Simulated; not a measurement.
HgS under changes of volume

One of the cells (21.736 Å³/atom); the others are scaled copies at fixed shape and fractional positions:

```xyz
2
Lattice="0.0000 2.7908 2.7908 2.7908 0.0000 2.7908 2.7908 2.7908 0.0000" Properties=species:S:1:pos:R:3 pbc="T T T"
Hg    0.0000    0.0000    0.0000
S     2.7908    2.7908    2.7908
```

Measurements of this composition are mostly on another form, of space group No. 152.

| Quantity | Value |
| --- | --- |
| Program | unnamed code |
| Functional | PBE |
| Potentials or basis | built-in PAW |
| Cutoff | 420 eV (not typed: the program's choice for these potentials) |
| k mesh | 8 × 8 × 8 |
| Occupations | fermi-dirac, width 0.05 eV |
| Spin | no spin polarisation |

```csv
volume (Å³/atom),energy over the lowest point (meV/atom),pressure (GPa)
20.431,?,?
20.866,4.12,2.3
21.301,0.09,0.7
21.736,0.00,-0.6
22.170,3.37,-1.8
22.605,9.79,-2.9
23.040,18.91,-3.8
```

Task: What does the run at 20.431 Å³/atom give?

Result: Energy over the lowest point 12.57 meV/atom; pressure 4.0 GPa.

Worked out: A Birch-Murnaghan fit of order 3 (a polynomial in V^(-2/3)) to the other rows has its minimum at 21.53 Å³/atom with B0 = V·E''(V) = 67 GPa and B' = 5.3. It gives 12.62 meV/atom at 20.431 Å³/atom, against the run's 12.57, and -dE/dV = 4.0 GPa, against 4.0.

Energies are extrapolated to zero smearing.

Timing: 7 timed runs behind this (PBE single point; inputs of 2 atoms) took 1.2 to 1.9 s of wall time each (median 1.3 s), on one thread of Intel Xeon at 2.3 GHz. Launch command: `dft run input.yaml --threads 1 --pin off --max-ram 3584MiB --backend cpu --events-out ev --progress --plain --runs-dir out`. The hosts were shared with other jobs. The program was a development build.
